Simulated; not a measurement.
AlGaP2: from supercell energies to defect levels (Na interstitial)

Method: DFT PBE, scalar-relativistic, plane waves, PAW. Settings: 420 eV cutoff, 2×2×2 k-mesh, shifted by half a step, Gaussian smearing of 0.01 eV, collinear spin in charge 0 alone.

Host crystal, relaxed:

```yaml
crystal:
  lattice:
    - [3.89608, 0.00000, 0.00000]
    - [0.00000, 3.89608, 0.00000]
    - [0.00000, 0.00000, 5.50200]
  atoms:
    - { symbol: Al, position: [0.50000, 0.50000, 0.50000] }
    - { symbol: Ga, position: [0.00000, 0.00000, 0.00000] }
    - { symbol: P, position: [0.00000, 0.50000, 0.25116] }
    - { symbol: P, position: [0.50000, 0.00000, 0.74884] }
```

The Na interstitial was set at (0.500, 0.500, 0.000) of the host cell, in a supercell of 32 sites (668 Å³), relaxed at fixed cell in each charge q, from a start with the atoms near it displaced at random. The host's Kohn–Sham gap is 1.63 eV and its static dielectric constant 11.6 (mean). For each charge: the supercell's free energy over the neutral one with q electrons exchanged at the valence band top, F(q) − F(0) + qE_v; the image-charge term; and the term that aligns the potential far from the defect with the host's.

```
 q F(q) − F(0) + qE_v (eV) image charge (eV) alignment (eV)
+1                   -1.950              0.205           0.215
 0                    0.000              0.000           0.000
```

Task: Add the terms and find the levels between neighbouring charges, ε(q/q′) = [A(q′) − A(q)]/(q − q′), with and without the two corrections.

Result: A(q): -1.530 eV for +1, 0.000 eV for 0.
```csv
level,corrected (eV over E_v),uncorrected (eV)
(+1/0),1.53,1.95
```

As a check, a point charge in a simple cubic cell of this volume has q²αe²/(2εL) = 0.202 q² eV (e² = 14.40 eV Å, α = 2.837, L = 8.74 Å); the shape of the real cell can change it somewhat. The term grows as q², so it pushes donor levels down and acceptor levels up.

Task: Which of these charges is lowest with the Fermi level at the valence band top, at mid-gap and at the conduction band bottom?

Result: The line A(q) + qE_F that lies lowest gives the charge: +1 at E_F = 0.00 eV, +1 at E_F = 0.82 eV, 0 at E_F = 1.63 eV. In charge 0 the cell has partly filled levels, from a carrier spread over the host's bands, a defect level that the small cell broadens into a band, or a degenerate defect level, so the levels beside it are doubtful. Charges beyond those computed could lie lower near the band edges.

Task: The neutral defect forms at 2.02 eV with atoms taken from and returned to the elements. What are the formation energies at those three Fermi levels, and what share of sites would hold the defect at 1200 K with E_F at mid-gap, if the host still stood at that temperature?

Result: E_f = E_f(0) + A(q) + qE_F = 0.49, 1.31, 2.02 eV. In the dilute limit the share is exp(−E_f/k_BT) = exp(−1.307/0.1034) = 3.3×10⁻⁶, leaving out degeneracy and vibrational entropy. This is the Na-rich limit; a poorer supply of Na, or a competing compound of it, raises E_f. The small cell and the narrow Kohn–Sham gap leave errors of tenths of an eV or more, which change the share by orders of magnitude.

Time and hardware: 7 of the runs behind this took 1.9 s to 2.1 min of wall time each (median 7.1 s), on 1 to 4 threads of Arm Neoverse V2 or Intel Xeon 6975P-C (Granite Rapids), where recorded. Of these: PBE single point (32 atoms), 7.1 s on 4 threads; PBE relaxation (2 runs, 33 atoms), 30 s to 2.1 min each on 4 threads. Launch command of the longest: `dft run input.yaml --threads 4 --pin off --max-ram 10240MiB --backend cpu --events-out ev --progress --plain --runs-dir out`. This isn't a like-for-like benchmark. Some machines were shared with other jobs. The program was a development build.
